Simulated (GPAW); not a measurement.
## BaTiO3: relaxation of cell and atoms with PBEsol+D3(BJ)+ATM

BaTiO3:

```
CELL_PARAMETERS angstrom
3.99980 0.00000 0.00000
0.00000 3.99980 0.00000
0.00000 0.00000 4.01800
ATOMIC_POSITIONS crystal
Ba 0.00000 0.00000 0.00000
Ti 0.50000 0.50000 0.49000
O 0.00000 0.50000 0.51700
O 0.50000 0.00000 0.51700
O 0.50000 0.50000 0.01900
```

```json
{
  "Program": "GPAW 26.7.0",
  "Task": "relaxation of cell and atoms",
  "Functional": "PBEsol",
  "Dispersion": "D3(BJ)+ATM",
  "Potentials or basis": "PAW data sets generated in the run's folder for this functional",
  "Cutoff": "800 eV",
  "Basis": "pw",
  "k mesh": "5 × 5 × 5",
  "Occupations": "fermi-dirac, width 0.05 eV",
  "Spin": "no spin polarisation",
  "Maxiter": "150",
  "Optimizer": "BFGS",
  "Fmax": "0.02 eV/Å",
  "Max steps": "60",
  "Convergence": "density=1e-05 forces=0.0001"
}
```

The relaxed volume is 12.48 Å³/atom and the relaxed cell is a = 3.953 Å, b = 3.953 Å, c = 3.992 Å, α = 90.00°, β = 90.00°, γ = 90.00°. The space group after relaxing (to 0.05 Å) is P4mm (No. 99), the energy gained by relaxing is 6.5 meV/atom and the ionic steps are 7. The pressure after relaxing is 0.0 GPa. The largest force after relaxing is 0.018 eV/Å and the band gap on the k mesh is 2.00 eV, indirect (least direct gap 2.09 eV). The dispersion energy per atom is -0.253 eV.

Forces on the atoms (eV/Å):
```
Ba   0.000  0.000  0.018
Ti   0.000  0.000  0.002
O    0.000  0.000 -0.015
O    0.000  0.000 -0.015
O    0.000  0.000  0.010
```

Stress tensor (GPa, compression positive):
```
-0.04  0.00  0.00
 0.00 -0.04  0.00
 0.00  0.00  0.18
```

Step by step:
| step | energy change (eV) | largest force (eV/Å) | pressure (GPa) | volume (Å³) |
| --- | --- | --- | --- | --- |
| 1 | 0.0000 | 0.2902 | -5.34 | 64.28 |
| 2 | -0.0086 | 0.2188 | -4.65 | 64.05 |
| 3 | -0.0292 | 0.2496 | -0.30 | 62.68 |
| 4 | -0.0305 | 0.1721 | -0.56 | 62.72 |
| 5 | -0.0325 | 0.0285 | -0.47 | 62.59 |
| 6 | -0.0327 | 0.0204 | -0.11 | 62.43 |
| 7 | -0.0327 | 0.0179 | 0.03 | 62.38 |

Final structure:
```cif
data_structure
_symmetry_space_group_name_H-M 'P 1'
_symmetry_Int_Tables_number 1
_cell_length_a 3.9531
_cell_length_b 3.9531
_cell_length_c 3.9919
_cell_angle_alpha 90.000
_cell_angle_beta 90.000
_cell_angle_gamma 90.000
_cell_volume 62.38
loop_
_atom_site_label
_atom_site_type_symbol
_atom_site_fract_x
_atom_site_fract_y
_atom_site_fract_z
_atom_site_occupancy
Ba1 Ba 0.00000 0.00000 0.00151 1
Ti1 Ti 0.50000 0.50000 0.48967 1
O1 O 0.00000 0.50000 0.51544 1
O2 O 0.50000 0.00000 0.51544 1
O3 O 0.50000 0.50000 0.02096 1
```

Levels at points of the mesh, in eV from the valence-band top:
```
           k point  band 17  band 18  band 19  band 20  band 21  band 22  band 23  band 24
(0.00, 0.00, 0.00)    -1.05    -0.11    -0.10    -0.10     2.00     2.22     2.22     4.45
```

It took 5.4 min on 1 thread of Arm Neoverse V1 (shared host), peak memory 0.31 GiB.

Caveat: the real-space grid changes only in steps as the cell moves; spin-orbit coupling is left out, which moves the levels of the heavy elements; an odd mesh through Γ misses points on the zone boundary, where band edges often lie.
